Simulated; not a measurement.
**Coordination and 47Ti quadrupole coupling in La₂Ti₂O₇**

Cell: a computed structure from the Materials Project (it need not be an observed phase).

Space group Cmc2_1 (No. 36); a = 3.9137, b = 25.5973, c = 5.5697 Å.

| site | Wyckoff | site symmetry | x | y | z |
| --- | --- | --- | --- | --- | --- |
| La1 | 4a | m.. | 0.5000 | 0.2024 | 0.6622 |
| La3 | 4a | m.. | 0.5000 | 0.0528 | 0.2445 |
| Ti5 | 4a | m.. | 0.5000 | 0.6627 | 0.2035 |
| Ti7 | 4a | m.. | 0.5000 | 0.5603 | 0.7410 |
| O9 | 4a | m.. | 0.5000 | 0.7196 | 0.4185 |
| O11 | 4a | m.. | 0.5000 | 0.6169 | 0.5506 |
| O13 | 4a | m.. | 0.5000 | 0.1534 | 0.2432 |
| O15 | 4a | m.. | 0.5000 | 0.0493 | 0.7686 |
| O17 | 4a | m.. | 0.5000 | 0.5110 | 0.4762 |
| O19 | 4a | m.. | 0.5000 | 0.4079 | 0.5596 |
| O21 | 4a | m.. | 0.5000 | 0.2976 | 0.4364 |

One atom of each set is listed; the run and its k-mesh use a cell of 22 atoms with edges of 12.95, 12.95, 5.57 Å.

The numbers come from a DFT calculation (r2SCAN, plane waves and PAW, scalar-relativistic, 500 eV cutoff, Γ-centred 5×5×4 k-points, Fermi–Dirac smearing 0.02 eV).

Q(47Ti) = 302.0 mb.

Q: Order the Ti environments from the weakest to the strongest quadrupole coupling.
A. Ti7: 6 O at 1.80–2.25 Å
B. Ti5: 6 O at 1.80–2.26 Å

A: A (17.8 MHz, η = 0.18), B (23.9 MHz, η = 0.14).

Like point charges on the first shell alone (each adding as 1/d³) would put Ti7 above Ti5: the covalent part of each bond and the atoms beyond the first shell count as well.

The largest force is 0.3 eV/Å, so the atoms aren't at the calculated equilibrium and relaxing them would move these values.

The run behind this (22 atoms in its input) took 6.2 min of wall time on one thread of Arm Neoverse V2. The command was `dft run input.yaml --threads 1 --pin off --max-ram 2560MiB --backend cpu --events-out ev --progress --plain --runs-dir out`. The host was shared, and the program was a development build.
